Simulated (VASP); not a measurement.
Crystal: LaTe.

```
La Te
1.0
     0.00000    3.21800    3.21800
     3.21800    0.00000    3.21800
     3.21800    3.21800    0.00000
La Te
1 1
Direct
  0.00000 0.00000 0.00000
  0.50000 0.50000 0.50000
```

| Property | Result |
| --- | --- |
| Program | VASP 6.6.1 |
| Task | relaxation of cell and atoms |
| Functional | BLYP |
| Potentials or basis | VASP PAW PBE potentials, release 64 (La, Te) |
| Cutoff | 600 eV |
| k mesh | 7 × 7 × 7 |
| Occupations | fermi-dirac, width 0.05 eV |
| Spin | no spin polarisation |

At the start: pressure 5.1 GPa; volume 33.32 Å³/atom.

**Question.** Where does the relaxation end?

**Answer.** Over 3 steps the energy falls by 45.6 meV/atom and the volume is 36.46 Å³/atom (+9.4 %); space group Fm-3m (No. 225, to 0.05 Å).

The path:
```
step  energy change (eV)  largest force (eV/Å)  pressure (GPa)  volume (Å³)
   1              0.0000                0.0000            5.08        66.65
   2             -0.0560                0.0000           -2.40        77.36
   3             -0.0913                0.0000           -0.01        72.92
```

Final structure:
```
CELL_PARAMETERS angstrom
0.00000 3.31591 3.31591
3.31591 0.00000 3.31591
3.31591 3.31591 0.00000
ATOMIC_POSITIONS crystal
La 0.00000 0.00000 0.00000
Te 0.50000 0.50000 0.50000
```

Caveat: the PAW data sets were made with another functional, which shifts forces and pressure a little.

The BLYP cell relaxation behind this (2 atoms in its input) needed 3 min on one MPI rank of Intel Xeon Platinum 8488C (Sapphire Rapids). Launch command: `mpirun -np 1 vasp_std > vasp.out`. The host was shared with other jobs.
